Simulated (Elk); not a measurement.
# GaN: equation of state with PBE

The system is GaN.

```
Ga N
1.0
     3.18000    0.00000    0.00000
    -1.59000    2.75396    0.00000
     0.00000    0.00000    5.16600
Ga N
2 2
Direct
  0.66667 0.33333 0.50000
  0.33333 0.66667 0.00000
  0.66667 0.33333 0.87500
  0.33333 0.66667 0.37500
```

| Property | Result |
| --- | --- |
| Program | Elk 11.2.3 (patched build) |
| Task | equation of state |
| Functional | PBE |
| Potentials or basis | APW+lo converged |
| rgkmax | 10 |
| k mesh | 10 × 10 × 5 |
| Occupations | fermi-dirac, width 0.05 eV |
| Spin | no spin polarisation |
| Muffin-tin radii | Ga 1.95, N 1.46 bohr |
| gmaxvr | 20 |
| lmaxapw | 10 |
| lmaxo | 8 |
| nrmtscf | 1.5 |
| nxlo | 2 |
| lorbcnd | yes |
| nempty | 8 |
| epspot | 1e-06 |
| epsengy | 1e-05 |
| maxscl | 120 |
| tforce | yes |

* Equilibrium volume: 11.76 Å³/atom (rough: see the caveat)
* Bulk modulus at fixed shape and positions: 173 GPa (rough)

Energy against volume, from the lowest point:
| volume (Å³/atom) | energy (meV/atom) |
| --- | --- |
| 10.632 | 69.71 |
| 10.858 | 42.89 |
| 11.084 | 23.18 |
| 11.310 | 9.88 |
| 11.537 | 2.34 |
| 11.763 | 0.00 |

All runs of the series together: 46 min on 4 threads of Intel(R) Xeon(R) 6975P-C (Granite Rapids) (shared host).

Caveat: the minimum lies near or beyond the end of the volumes run; the cell was scaled at fixed shape and fractional positions, which overstates the stiffness of a crystal with free parameters, most of all of layers and chains.
